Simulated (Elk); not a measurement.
# TmSe: computed DOS

```
Tm Se
1.0
     0.00000    2.82000    2.82000
     2.82000    0.00000    2.82000
     2.82000    2.82000    0.00000
Tm Se
1 1
Direct
  0.50000 0.50000 0.50000
  0.00000 0.00000 0.00000
```

The geometry is COD entry 1538171, unchecked; take it as a test cell.

Where the f shell is localised, expect the real compound to differ from this run without U.

Runs of this kind can end on a higher state of the open shell or of the magnetic order, so this needn't be the ground state of the method.

No spin–orbit coupling, which matters for the heavy atoms here.

Level of theory: DFT, PBE, all-electron APW+lo, Dirac cores, scalar-relativistic bands in Elk 11.2.3 with local patches.

Settings: a Γ-centred 9×9×9 k mesh, Fermi–Dirac smearing of 0.0272 eV, R·Kmax = 8 on the mean sphere radius, lmax = 10, spin-polarised from start moments Tm1 up, ending with a cell moment of 1.14 μB; no run of a second program bears this one out, and levels, gaps and moments can depend on Elk's basis and start.

Question: Which of the resolved shells contributes most within 0.3 eV of the Fermi level?

Answer: Tm f, with 93 % of all states there; Tm d follows with 2 %.

Question: Where is the centre of the filled Tm f states between -15 eV and the top of the filled states?

Answer: -0.90 eV from the Fermi level.

Question: Tabulate the density of states.

Answer: States per eV and cell, averaged over 0.4 eV, from -5.9 to 3.9 eV, with energies (bin centres) from the Fermi level; empty bins are left out. The partial columns, the largest 3 alone, are parts inside the muffin-tin spheres by angular momentum, or the part between the spheres (interstitial), summed over atoms of an element and both spins.
```json
{"E (eV)": "-5.8", "spin-up": "0.54", "spin-down": "0.55", "Tm f": "0.01", "interstitial": "0.54", "Se p": "0.40"}
{"E (eV)": "-5.4", "spin-up": "0.83", "spin-down": "0.83", "Tm f": "0.01", "interstitial": "0.79", "Se p": "0.64"}
{"E (eV)": "-5.0", "spin-up": "0.67", "spin-down": "0.66", "Tm f": "0.01", "interstitial": "0.63", "Se p": "0.53"}
{"E (eV)": "-4.7", "spin-up": "0.41", "spin-down": "0.40", "Tm f": "0.01", "interstitial": "0.37", "Se p": "0.34"}
{"E (eV)": "-4.3", "spin-up": "1.39", "spin-down": "1.38", "Tm f": "0.03", "interstitial": "1.14", "Se p": "1.27"}
{"E (eV)": "-3.9", "spin-up": "2.12", "spin-down": "2.07", "Tm f": "0.09", "interstitial": "1.61", "Se p": "2.01"}
{"E (eV)": "-3.5", "spin-up": "1.17", "spin-down": "1.16", "Tm f": "0.10", "interstitial": "0.86", "Se p": "1.14"}
{"E (eV)": "-3.1", "spin-up": "0.39", "spin-down": "0.43", "Tm f": "0.06", "interstitial": "0.28", "Se p": "0.41"}
{"E (eV)": "-2.7", "spin-up": "0.06", "spin-down": "0.09", "Tm f": "0.02", "interstitial": "0.05", "Se p": "0.08"}
{"E (eV)": "-2.3", "spin-up": "0.86", "spin-down": "0.00", "Tm f": "0.85", "interstitial": "0.01", "Se p": "0.00"}
{"E (eV)": "-2.0", "spin-up": "1.73", "spin-down": "0.00", "Tm f": "1.71", "interstitial": "0.02", "Se p": "0.00"}
{"E (eV)": "-1.6", "spin-up": "0.62", "spin-down": "0.00", "Tm f": "0.60", "interstitial": "0.01", "Se p": "0.00"}
{"E (eV)": "-1.2", "spin-up": "9.57", "spin-down": "0.01", "Tm f": "9.28", "interstitial": "0.21", "Se p": "0.03"}
{"E (eV)": "-0.8", "spin-up": "5.35", "spin-down": "3.38", "Tm f": "8.32", "interstitial": "0.26", "Se p": "0.05"}
{"E (eV)": "-0.4", "spin-up": "0.10", "spin-down": "7.62", "Tm f": "7.29", "interstitial": "0.28", "Se p": "0.03"}
{"E (eV)": "0.0", "spin-up": "0.14", "spin-down": "6.24", "Tm f": "5.99", "interstitial": "0.24", "Se p": "0.04"}
{"E (eV)": "0.4", "spin-up": "0.20", "spin-down": "1.18", "Tm f": "1.08", "interstitial": "0.17", "Se p": "0.03"}
{"E (eV)": "0.7", "spin-up": "0.29", "spin-down": "0.31", "Tm f": "0.13", "interstitial": "0.25", "Se p": "0.03"}
{"E (eV)": "1.1", "spin-up": "0.42", "spin-down": "0.42", "Tm f": "0.10", "interstitial": "0.39", "Se p": "0.05"}
{"E (eV)": "1.5", "spin-up": "0.53", "spin-down": "0.54", "Tm f": "0.09", "interstitial": "0.51", "Se p": "0.07"}
{"E (eV)": "1.9", "spin-up": "0.63", "spin-down": "0.64", "Tm f": "0.08", "interstitial": "0.61", "Se p": "0.08"}
{"E (eV)": "2.3", "spin-up": "0.59", "spin-down": "0.63", "Tm f": "0.06", "interstitial": "0.59", "Se p": "0.06"}
{"E (eV)": "2.7", "spin-up": "0.48", "spin-down": "0.49", "Tm f": "0.03", "interstitial": "0.45", "Se p": "0.04"}
{"E (eV)": "3.1", "spin-up": "0.80", "spin-down": "0.71", "Tm f": "0.03", "interstitial": "0.65", "Se p": "0.06"}
{"E (eV)": "3.4", "spin-up": "1.39", "spin-down": "1.34", "Tm f": "0.05", "interstitial": "1.16", "Se p": "0.12"}
{"E (eV)": "3.8", "spin-up": "1.35", "spin-down": "1.33", "Tm f": "0.04", "interstitial": "1.07", "Se p": "0.13"}
```

The Elk run behind this (2 atoms in its input) took 4.9 min on one thread (processor not recorded).
